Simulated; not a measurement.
Cs2KRuF6, space group I4/mmm, a dry run that shows the plan

Computed with the DFT code, driven from Python.

The script reads `cs2kruf6.vasp`:
```text
Cs2KRuF6
1.0
  -3.19756129    3.19756129    4.58812351
   3.19756129   -3.19756129    4.58812351
   3.19756129    3.19756129   -4.58812351
K Cs Ru F
1 2 1 6
Direct
   0.50000000    0.50000000    0.00000000
   0.75000000    0.25000000    0.50000000
   0.25000000    0.75000000    0.50000000
   0.00000000    0.00000000    0.00000000
   0.78020992    0.21979008    0.00000000
   0.22401081    0.22401081    0.00000000
   0.21979008    0.78020992    0.00000000
   0.21979008    0.21979008    0.43958016
   0.78020992    0.78020992    0.56041984
   0.77598919    0.77598919    0.00000000
```

Notebook, run cell by cell (the value of a cell's last expression is shown):

**Cell 1**
```python
import warnings

import dft as az
from ase.io import read
```

**Cell 2**
```python
warnings.simplefilter("ignore", az.DeckWarning)

atoms = read("cs2kruf6.vasp", format="vasp")
crystal = az.Crystal.from_ase(atoms)
```

**Cell 3**
```python
job = crystal.calculation()
job = job.functional(az.Functional.PBE)
job = job.basis(550)
job = job.occupations("fermi_dirac", width=0.1).pseudopotentials("paw")
job = job.kpoints(5, 5, 5)
session = job.session()
print("features:", ", ".join(session.active_features))
print("SCF threshold (eV):", session.dr2_threshold)
planned = session.plan(dry_run=True)
told = planned.describe()
for name in ("ecut_ev", "ecutrho_ev", "n_bands", "nominal_top_band", "n_pw_range", "fft_dense", "fft_smooth", "n_sym_ops", "cell_volume_ang3"):
    print(f"{name:18s} {told[name]}")
for notice in planned.prep()["deck_notices"]:
    print("resolved:", notice["kind"])
```
Output:
```text
features: AnyPaw, Paw, PbeFamilyXc, FractionalOccupations
SCF threshold (eV): 1e-07
ecut_ev            550.0
ecutrho_ev         2200.0
n_bands            53
nominal_top_band   43
n_pw_range         [5481, 5569]
fft_dense          [50, 50, 50]
fft_smooth         [50, 50, 50]
n_sym_ops          16
cell_volume_ang3   187.64320708876858
resolved: cutoff_auto_derived
resolved: n_bands_auto_derived
resolved: mixing_algorithm_auto_resolved
resolved: check_enabled
```

The structure comes from a database and needn't be a stable phase.

Cost: the run behind this (10 atoms in its input) needed 1 s of wall time on one thread of Arm Neoverse V2. The host was shared with other jobs. The program was a development build.
